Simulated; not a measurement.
Input and command of a calculation (plane waves; scalar-relativistic PAW potentials unless the input names others):

```yaml
crystal:
  lattice:
    - [2.58531116, 0.0, 0.0]
    - [0.0, 2.58531116, 0.0]
    - [0.0, 0.0, 3.49206176]
  atoms:
    - { symbol: Al, position: [0.5, 0.5, 0.5] }
    - { symbol: Ga, position: [0.0, 0.0, 0.0] }
    - { symbol: "N", position: [0.5, 0.0, 0.7375388816] }
    - { symbol: "N", position: [0.0, 0.5, 0.2624611184] }
basis:
  ecutwfc: 420
kpoints:
  mp_grid: { grid: [8, 8, 6] }
hamiltonian:
  xc: pbe
scf:
  occupations: { method: gaussian, width: 0.02 }
  max_iter: 80
output:
  forces: true
  eigenvalues: true
  stress: true
```

```bash
dft run input.yaml --threads 1 --pin off --max-ram 2560MiB --backend cpu --events-out ev --progress --plain --runs-dir out
```

Abridged log:
```
Basis set: ecut = 420 eV, 455 PW (Γ), exchange–correlation on 36×36×48 points (8 copies of the dense FFT grid, shifted against one another)
Bands: 17, of which v1, the nominal top of the filled ones, is band 13 counted from 1 (12 counted from 0)
Symmetry: 8 space group operations
k-points: 60 of 384 (time reversal used)
SCF iter   1: F=—  HF=-5075.156443 eV  |F-HF|=—  |Δ(HF+E_count)|=         —  Δρ=2.64e-2  dr2=1.20e-1  ethr=1.77e-3  ⟨swp⟩=7.7  Hψ=6480  notcnv=0
SCF iter   2: F=—  HF=-5075.113346 eV  |F-HF|=—  |Δ(HF+E_count)|=   4.31e-2  Δρ=6.81e-3  dr2=6.31e-3  ethr=4.60e-4  ⟨swp⟩=3.5  Hψ=2505  notcnv=0
SCF iter   3: F=—  HF=-5075.110040 eV  |F-HF|=—  |Δ(HF+E_count)|=   3.31e-3  Δρ=3.69e-3  dr2=1.89e-3  ethr=2.43e-5  ⟨swp⟩=2.6  Hψ=2093  notcnv=0
SCF iter   4: F=—  HF=-5075.110180 eV  |F-HF|=—  |Δ(HF+E_count)|=   1.40e-4  Δρ=1.83e-3  dr2=3.22e-4  ethr=7.28e-6  ⟨swp⟩=2.1  Hψ=1961  notcnv=0
SCF iter   5: F=—  HF=-5075.110218 eV  |F-HF|=—  |Δ(HF+E_count)|=   3.73e-5  Δρ=4.84e-4  dr2=1.66e-5  ethr=1.24e-6  ⟨swp⟩=2.0  Hψ=1780  notcnv=0
SCF iter   6: F=—  HF=-5075.110163 eV  |F-HF|=—  |Δ(HF+E_count)|=   5.48e-5  Δρ=7.62e-5  dr2=6.63e-7  ethr=6.39e-8  ⟨swp⟩=2.2  Hψ=1725  notcnv=0
SCF iter   7: F=-5075.110163 eV  HF=-5075.110163 eV  |F-HF|=5.55e-10  |Δ(HF+E_count)|=   5.61e-7  Δρ=8.36e-6  dr2=8.98e-9  ethr=3.85e-10  ⟨swp⟩=7.7  Hψ=5694  notcnv=0
SCF 1 converged in 7 iterations: F = -5075.110163 eV  dr2 = 8.98e-9
SCF converged after 7 iterations
Free energy (F): -5075.110163 eV
Harris-Foulkes:  -5075.110163 eV  (|F-HF|=5.55e-10)
Internal energy: -5075.110163 eV  (E = F + TS)
E sigma→0 (E₀):  -5075.110163 eV
Fermi energy:    21.395138 eV
--- Forces (eV/Å), atoms counted from 1 ---
  atom   1  Al     0.00000000     0.00000000     0.00000000
  atom   2  Ga     0.00000000     0.00000000     0.00000000
  atom   3  N      0.00000000     0.00000000    -1.76878727
  atom   4  N      0.00000000     0.00000000     1.76878727
--- Stress (GPa, compression-positive) ---
      442.370270       0.000000       0.000000
        0.000000     442.370270       0.000000
        0.000000       0.000000     424.083569
  P = ⅓ Tr σ = 436.2747 GPa (4362.747 kbar)
```

Q: The run was meant for a cell not far from equilibrium. Find the fault.

A: The fault is a lattice far too small (lattice vectors times 0.800). Setting it back cures it. The run converged all the same, with an energy at zero smearing 4.2 eV/atom above the reference's, pressure 436.27 GPa, largest force 1.769 eV/Å, gap on the mesh 3.51 eV, so convergence alone doesn't show that an input is right. A reference run of the cell with lattice vectors 3.2316 0.0000 0.0000; 0.0000 3.2316 0.0000; 0.0000 0.0000 4.3651 Å and the atoms in their places converged, and the end of its own relaxation has pressure -3.23 GPa, largest force 0.000 eV/Å, gap on the mesh 2.56 eV (its cell was held, or driven to that pressure on purpose).

The run took 2.6 s on 1 thread of Arm Neoverse V2, on a shared host, peak memory 0.3 GiB.